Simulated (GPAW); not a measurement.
# MnNi3 (Pm-3m) in GPAW: phonons with PBE

Aim: the phonons of MnNi3 with PBE.

All numbers are computed with GPAW 26.7.0; they aren't measurements. Logs are shortened: lines on timing, memory, paths and dates and some standing lists are left out, and cuts for length are marked. The log counts tension as positive stress, the text compression.

### 1 Starting point

The structure is cubic, space group Pm-3m (No. 221). Conventional cell: a = 3.593 Å, b = 3.593 Å, c = 3.593 Å, α = 90.00°, β = 90.00°, γ = 90.00°. Ni (site symmetry 4/mmm) is surrounded by 8 Ni at 2.54 Å and 4 Mn at 2.54 Å. Mn (site symmetry m-3m) is surrounded by 12 Ni at 2.54 Å.

### 2 Phonons, PBE, collinear spin, ferromagnetic start

The input, run.py:

```python
import json
import numpy as np
from ase import Atoms
from ase.constraints import FixSymmetry
from ase.io import read, write
from ase.optimize import BFGS
from phonopy import Phonopy
from phonopy.structure.atoms import PhonopyAtoms
from gpaw import GPAW, PW

atoms = read('POSCAR')
atoms.set_initial_magnetic_moments([1.0, 1.0, 1.0, 4.0])

calc = GPAW(mode=PW(510),
            xc='PBE',
            kpts={'size': (5, 5, 5), 'gamma': True},
            occupations={'name': 'fermi-dirac', 'width': 0.05},
            nbands=54,
            convergence={'density': 1e-06, 'eigenstates': 1e-09},
            maxiter=150,
            txt='gpaw.txt')
atoms.calc = calc
atoms.set_constraint(FixSymmetry(atoms))
BFGS(atoms, trajectory='relax.traj', logfile='-').run(fmax=0.005, steps=40)
atoms.set_constraint()
energy = atoms.get_potential_energy()
forces = atoms.get_forces()
stress = atoms.get_stress()
calc.write('gs.gpw')
write('result.traj', atoms)
print('Cell:', atoms.cell.cellpar().round(4))
print(atoms.get_scaled_positions().round(5))

def force_constants(scale):
    unit = PhonopyAtoms(symbols=atoms.get_chemical_symbols(), cell=atoms.cell[:] * scale**(1 / 3),
                        scaled_positions=atoms.get_scaled_positions(),
                        magnetic_moments=atoms.get_initial_magnetic_moments())
    ph = Phonopy(unit, supercell_matrix=np.diag([1, 1, 1]), primitive_matrix=np.eye(3), symprec=1e-4)
    ph.generate_displacements(distance=0.02)
    forces = []
    for i, sc in enumerate(ph.supercells_with_displacements):
        a = Atoms(sc.symbols, cell=sc.cell, scaled_positions=sc.scaled_positions, pbc=True,
                  magmoms=sc.magnetic_moments)
        c = GPAW(mode=PW(510),
                 xc='PBE',
                 kpts={'size': (5, 5, 5), 'gamma': True},
                 occupations={'name': 'fermi-dirac', 'width': 0.05},
                 nbands=54,
                 convergence={'density': 1e-06, 'eigenstates': 1e-09},
                 maxiter=150,
                 txt=f'disp-{scale:.3f}-{i:02d}.txt')
        a.calc = c
        f = a.get_forces()
        forces.append(f - f.mean(axis=0))
        print(f'displacement {i}: drift', f.mean(axis=0).round(5), flush=True)
    ph.forces = forces
    ph.produce_force_constants()
    ph.symmetrize_force_constants()
    return ph

qpoints = [[0.0, 0.0, 0.0]]
results = {}
for scale in [1.0]:
    ph = force_constants(scale)
    ph.run_qpoints(qpoints)
    nu = ph.qpoints.frequencies * 33.35641  # THz to cm^-1
    results[f'{scale:.3f}'] = nu.tolist()
    for qp, f in zip(qpoints, nu):
        print(scale, np.round(qp, 4), f.round(2))
json.dump(results, open('phonons.json', 'w'))
```

The input, POSCAR:

```
MnNi3
1.0
    3.5930000000      0.0000000000      0.0000000000
    0.0000000000      3.5930000000      0.0000000000
    0.0000000000      0.0000000000      3.5930000000
Ni Mn
3 1
Direct
    0.5000000000      0.5000000000      0.0000000000
    0.5000000000      0.0000000000      0.5000000000
    0.0000000000      0.5000000000      0.5000000000
    0.0000000000      0.0000000000      0.0000000000
```

Potentials or basis: GPAW PAW data sets (gpaw-data 1.2.1), pw.

Started as:

```sh
$ OMP_NUM_THREADS=1 python run.py
```

gpaw.txt:

```text
__  _  _
 | _ |_)|_||  |
 |__||  | ||/\| - 26.7.0

Input parameters:
  mode=PW(ecut=510.0),
  convergence={'density': 1e-06, 'eigenstates': 1e-09},
  kpts=MonkhorstPack(size=(5, 5, 5), gamma=True),
  maxiter=150,
  nbands=54,
  occupations=Occupations(name='fermi-dirac', width=0.05),
  xc=XC(name='PBE')

Diagonalizing LCAO Hamiltonian
Converting LCAO to pw mode
   .--------.
  /|        |
 * |        |
 |Ni        |
 | .-Ni-----.
 |/    Ni  /
 Mn-------*

Atoms  # Å, Bohr magnetons
|   | symbol |        x |        y |        z |    initial magnetic moments |
|---|--------|----------|----------|----------|-----------------------------|
| 0 |     Ni | 1.796500 | 1.796500 | 0.000000 | ( 0.0000,  0.0000,  1.0000) |
| 1 |     Ni | 1.796500 | 0.000000 | 1.796500 | ( 0.0000,  0.0000,  1.0000) |
| 2 |     Ni | 0.000000 | 1.796500 | 1.796500 | ( 0.0000,  0.0000,  1.0000) |
| 3 |     Mn | 0.000000 | 0.000000 | 0.000000 | ( 0.0000,  0.0000,  4.0000) |

Unit cell  # Å
| periodic |        x |        y |        z |  lengths |    angles |
|----------|----------|----------|----------|----------|-----------|
|      yes | 3.593000 | 0.000000 | 0.000000 | 3.593000 | 90.000000 |
|      yes | 0.000000 | 3.593000 | 0.000000 | 3.593000 | 90.000000 |
|      yes | 0.000000 | 0.000000 | 3.593000 | 3.593000 | 90.000000 |

Number of symmetries: 48
Symmetry operations  # r_c * U_cc + t_c -> r_c
|    | kind |            matrix            |
|----|------|------------------------------|
|  0 |  E   |  1, 0, 0,  0, 1, 0,  0, 0, 1 |
|  1 |  σ   |  1, 0, 0,  0, 1, 0,  0, 0,-1 |
|  2 |  σ   |  1, 0, 0,  0, 0, 1,  0, 1, 0 |
|  3 |  C4  |  1, 0, 0,  0, 0, 1,  0,-1, 0 |
|  4 |  C4  |  1, 0, 0,  0, 0,-1,  0, 1, 0 |
|  5 |  σ   |  1, 0, 0,  0, 0,-1,  0,-1, 0 |
|  6 |  σ   |  1, 0, 0,  0,-1, 0,  0, 0, 1 |
|  7 |  C2  |  1, 0, 0,  0,-1, 0,  0, 0,-1 |
|  8 |  σ   |  0, 1, 0,  1, 0, 0,  0, 0, 1 |
|  9 |  C2  |  0, 1, 0,  1, 0, 0,  0, 0,-1 |
| 10 |  C3  |  0, 1, 0,  0, 0, 1,  1, 0, 0 |
| 11 |  S6  |  0, 1, 0,  0, 0, 1, -1, 0, 0 |
| 12 |  S6  |  0, 1, 0,  0, 0,-1,  1, 0, 0 |
| 13 |  C3  |  0, 1, 0,  0, 0,-1, -1, 0, 0 |
| 14 |  C4  |  0, 1, 0, -1, 0, 0,  0, 0, 1 |
| 15 |  S4  |  0, 1, 0, -1, 0, 0,  0, 0,-1 |
| 16 |  C3  |  0, 0, 1,  1, 0, 0,  0, 1, 0 |
| 17 |  S6  |  0, 0, 1,  1, 0, 0,  0,-1, 0 |
| 18 |  σ   |  0, 0, 1,  0, 1, 0,  1, 0, 0 |
| 19 |  C4  |  0, 0, 1,  0, 1, 0, -1, 0, 0 |
| 20 |  C2  |  0, 0, 1,  0,-1, 0,  1, 0, 0 |
| 21 |  S4  |  0, 0, 1,  0,-1, 0, -1, 0, 0 |
| 22 |  S6  |  0, 0, 1, -1, 0, 0,  0, 1, 0 |
| 23 |  C3  |  0, 0, 1, -1, 0, 0,  0,-1, 0 |
| 24 |  S6  |  0, 0,-1,  1, 0, 0,  0, 1, 0 |
| 25 |  C3  |  0, 0,-1,  1, 0, 0,  0,-1, 0 |
| 26 |  C4  |  0, 0,-1,  0, 1, 0,  1, 0, 0 |
| 27 |  σ   |  0, 0,-1,  0, 1, 0, -1, 0, 0 |
| 28 |  S4  |  0, 0,-1,  0,-1, 0,  1, 0, 0 |
| 29 |  C2  |  0, 0,-1,  0,-1, 0, -1, 0, 0 |
| 30 |  C3  |  0, 0,-1, -1, 0, 0,  0, 1, 0 |
| 31 |  S6  |  0, 0,-1, -1, 0, 0,  0,-1, 0 |
| 32 |  C4  |  0,-1, 0,  1, 0, 0,  0, 0, 1 |
| 33 |  S4  |  0,-1, 0,  1, 0, 0,  0, 0,-1 |
| 34 |  S6  |  0,-1, 0,  0, 0, 1,  1, 0, 0 |
| 35 |  C3  |  0,-1, 0,  0, 0, 1, -1, 0, 0 |
| 36 |  C3  |  0,-1, 0,  0, 0,-1,  1, 0, 0 |
| 37 |  S6  |  0,-1, 0,  0, 0,-1, -1, 0, 0 |
| 38 |  σ   |  0,-1, 0, -1, 0, 0,  0, 0, 1 |
| 39 |  C2  |  0,-1, 0, -1, 0, 0,  0, 0,-1 |
| 40 |  σ   | -1, 0, 0,  0, 1, 0,  0, 0, 1 |
| 41 |  C2  | -1, 0, 0,  0, 1, 0,  0, 0,-1 |
| 42 |  C2  | -1, 0, 0,  0, 0, 1,  0, 1, 0 |
| 43 |  S4  | -1, 0, 0,  0, 0, 1,  0,-1, 0 |
| 44 |  S4  | -1, 0, 0,  0, 0,-1,  0, 1, 0 |
| 45 |  C2  | -1, 0, 0,  0, 0,-1,  0,-1, 0 |
| 46 |  C2  | -1, 0, 0,  0,-1, 0,  0, 0, 1 |
| 47 |  i   | -1, 0, 0,  0,-1, 0,  0, 0,-1 |

BZ-sampling:
  Number of BZ points: 125
  Number of IBZ points: 10

  Monkhorst-Pack size: [5, 5, 5]
  Monkhorst-Pack shift: [0, 0, 0]

K-points  # in reciprocal-cell coordinates
|   |                                coordinates |     weight |
|---|--------------------------------------------|------------|
| 0 | (  0.00000000,   0.00000000,   0.00000000) | 0.00800000 |
| 1 | (  0.20000000,   0.00000000,   0.00000000) | 0.04800000 |
| 2 | (  0.20000000,   0.20000000,   0.00000000) | 0.09600000 |
| 3 | (  0.20000000,   0.20000000,   0.20000000) | 0.06400000 |
| 4 | (  0.40000000,   0.00000000,   0.00000000) | 0.04800000 |
| 5 | (  0.40000000,   0.20000000,   0.00000000) | 0.19200000 |
| 6 | (  0.40000000,   0.20000000,   0.20000000) | 0.19200000 |
| 7 | (  0.40000000,   0.40000000,   0.00000000) | 0.09600000 |
| 8 | (  0.40000000,   0.40000000,   0.20000000) | 0.19200000 |
| 9 | (  0.40000000,   0.40000000,   0.40000000) | 0.06400000 |

Plane wave coefficients: 1233
Cutoff: 510.0 eV

Spin-components: 2 (collinear spins)
Bands:           54
Projectors:      24
Spin-degeneracy: 1
Datatype:        complex128

Parallelization:
  kpt:    1
  domain: 1
  band:   1

Density:
  Valence electrons: 63.0
  Components: 2
  Grid points: [20 20 20]
  Charge: 0.0  # |e|

Potential:
  Grid points: [20 20 20]

species:
  Ni:
    name:    Nickel
    Z:       28.0
    valence: 16
    core:    12
    charge:  0.0  # [|e|]
    compensation charges:
      type: gauss
      rc: 0.36  # [Å]
      lmax: 2
    cutoffs:
      filter: 2.14  # [Å]
      core: 1.98  # [Å]
    projectors
    | kind |    occ | energy [eV] | rcut [Å] |
    |------|--------|-------------|----------|
    |   4s |  2.000 |      -5.642 |    1.164 |
    |   3p |  6.000 |     -71.394 |    1.207 |
    |   4p |  0.000 |      -1.226 |    1.207 |
    |   3d |  8.000 |      -8.875 |    1.138 |
    |    s |        |      21.570 |    1.164 |
    |    d |        |      18.337 |    1.138 |

    Using partial waves for Ni as LCAO basis

  Mn:
    name:    Manganese
    Z:       25.0
    valence: 15
    core:    10
    charge:  0.0  # [|e|]
    compensation charges:
      type: gauss
      rc: 0.38  # [Å]
      lmax: 2
    cutoffs:
      filter: 2.14  # [Å]
      core: 0.86  # [Å]
    projectors
    | kind |    occ | energy [eV] | rcut [Å] |
    |------|--------|-------------|----------|
    |   3s |  2.000 |     -85.859 |    1.275 |
    |   4s |  2.000 |      -5.106 |    1.275 |
    |   3p |  6.000 |     -54.597 |    1.281 |
    |   4p |  0.000 |      -1.371 |    1.281 |
    |   3d |  5.000 |      -6.771 |    1.138 |
    |    d |        |      20.441 |    1.138 |

    Using partial waves for Mn as LCAO basis

Reference energy: -155618.083415  # eV

eigensolver:
  PPCG
  Converge bands: occupied
  niter=2

density mixing:
  MSR1-Mixer
  Pratt-step length: 0.05
  Maximum mixing coefficient: 0.75
  Old densities: 10
  SVD Regularization: 0.005
  Good broyden scale: 1.0
  Trust region scale: 1.0
  Backstep threshold: 4.0
  History deletion threshold: 6.0
  Fourier metric: weight=20.0, sigma=0.015

occupation numbers:
  Fermi-Dirac:
    width: 0.0500  # eV

poisson solver:
  ecut: 4080.0  # eV

xc functional:
  name: PBE with 2 nearest neighbor stencil

convergence criteria:
- Maximum integral of absolute [dens]ity change: 1e-06 electrons / valence electron
- Maximum integral of absolute [eigenst]ate change: 1e-09 eV^2 / valence electron
- Maximum [total energy] change in last 3 cyles: 0.0005 eV / valence electron
maximum number of iterations: 150

SCF iterations
|iter     | |      energy | eigst |  dens |  magmom |
|---------|-|-------------|-------|-------|---------|
|iter:   1| |  -31.630471 | +0.50 |       |  +7.0087|
|iter:   2| |  -31.515171 | -1.45 | -1.16 |  +6.8992|
|iter:   3| |  -31.574372 | -3.13 | -1.44 |  +6.7732|
|iter:   4| |  -31.979020 | -2.09 | -1.49 |  +5.5041|
|iter:   5| |  -31.979738 | -3.06 | -2.05 |  +5.2243|
|iter:   6| |  -31.976231c| -3.99 | -2.40 |  +5.3331|
|iter:   7| |  -31.979358c| -4.07 | -2.40 |  +5.1407|
|iter:   8| |  -31.979429c| -5.33 | -2.91 |  +5.0853|
|iter:   9| |  -31.979486c| -5.86 | -3.32 |  +5.0757|
|iter:  10| |  -31.979426c| -6.42 | -3.59 |  +5.0694|
|iter:  11| |  -31.979406c| -7.20 | -4.00 |  +5.0701|
|iter:  12| |  -31.979379c| -7.17 | -4.25 |  +5.0699|
|iter:  13| |  -31.979377c| -8.85 | -4.56 |  +5.0696|
|iter:  14| |  -31.979379c| -8.76 | -5.02 |  +5.0694|
|iter:  15| |  -31.979379c| -9.25c| -5.69 |  +5.0694|
|iter:  16| |  -31.979379c|-10.43c| -6.44c|  +5.0694|

Converged in 16 steps
Energy contributions relative to reference atoms: (reference = -155618.083415)

Energy contributions:
  Kinetic:          20.405511
  Coulomb:         -14.776341
  Zero:              0.468111
  External:          0.000000
  Xc:              -38.060730
  Entropy:          -0.031860
  Spinorbit:         0.000000
  ----------------------------
  Free energy:     -31.995309
  Extrapolated:    -31.979379

dipole moment: (-15.469950, -15.469950, -15.469950)  # |e|*Ang

Total magnetic moment: (0.000000, 0.000000, 5.069404)

Local magnetic moments
|        x |        y |        z |
|----------|----------|----------|
| 0.000000 | 0.000000 | 0.636353 |  # Ni   0
| 0.000000 | 0.000000 | 0.636353 |  # Ni   1
| 0.000000 | 0.000000 | 0.636353 |  # Ni   2
| 0.000000 | 0.000000 | 3.196669 |  # Mn   3

Fermi level: 8.297
Eigenvalues  # (at kpt = [0.000, 0.000, 0.000])
| band index |      eig [eV] | occ [0-1] |      eig [eV] | occ [0-1] |
|------------|---------------|-----------|---------------|-----------|
|          0 |       -72.180 |     1.000 |       -68.596 |     1.000 |
|        ... |               |           |               |           |
|         20 |         6.035 |     1.000 |         6.981 |     1.000 |
|         21 |         6.035 |     1.000 |         6.981 |     1.000 |
|         22 |         6.035 |     1.000 |         6.981 |     1.000 |
|         23 |         7.149 |     1.000 |         7.892 |     1.000 |
|         24 |         7.149 |     1.000 |         7.892 |     1.000 |
|         25 |         7.635 |     1.000 |         8.500 |     0.017 |
[... 8 lines left out ...]
|         34 |        10.610 |     0.000 |        10.803 |     0.000 |
|         35 |        10.610 |     0.000 |        10.803 |     0.000 |
|        ... |               |           |               |           |
|         53 |        34.546 |     0.000 |        34.791 |     0.000 |

No gap
No difference between direct/indirect transitions

Forces  # eV/Ang
|        x |        y |        z |
|----------|----------|----------|
| -0.00000 |  0.00000 |  0.00000 |  # Ni   0
| -0.00000 |  0.00000 | -0.00000 |  # Ni   1
|  0.00000 | -0.00000 |  0.00000 |  # Ni   2
|  0.00000 |  0.00000 |  0.00000 |  # Mn   3

Stress tensor  # eV/Ang^3
|        x |        y |        z |
|----------|----------|----------|
| 0.015990 | 0.000000 | 0.000000 |
| 0.000000 | 0.015990 | 0.000000 |
| 0.000000 | 0.000000 | 0.015990 |

# Writing to gs.gpw (mode='')
```

It took 4.5 min on 1 thread of Arm Neoverse V1, shared host; peak memory 0.34 GiB.

What came out:

```
Free energy                   : -31.9953 eV
Pressure after relaxing       : -2.6 GPa
Band gap on the k mesh        : none (metal or under the smearing width)
Net moment                    : 5.07 μB per cell
Site moments                  : Ni +0.64; Mn +3.20 μB
Highest phonon frequency at Γ : 276 cm⁻¹
```

Final structure:
```
CELL_PARAMETERS angstrom
3.59300 0.00000 0.00000
0.00000 3.59300 0.00000
0.00000 0.00000 3.59300
ATOMIC_POSITIONS crystal
Ni 0.50000 0.50000 0.00000
Ni 0.50000 0.00000 0.50000
Ni 0.00000 0.50000 0.50000
Mn 0.00000 0.00000 0.00000
```

Phonon frequencies in cm⁻¹ (negative: imaginary):
```csv
q point,frequencies
"(0.000, 0.000, 0.000)",0 0 0 200 200 200 201 201 201 276 276 276
```

Caveat: the cutoff is short for stress and forces, so pressures can be off by a GPa or more; the stock nickel data set gives pressures a few GPa off other programs.
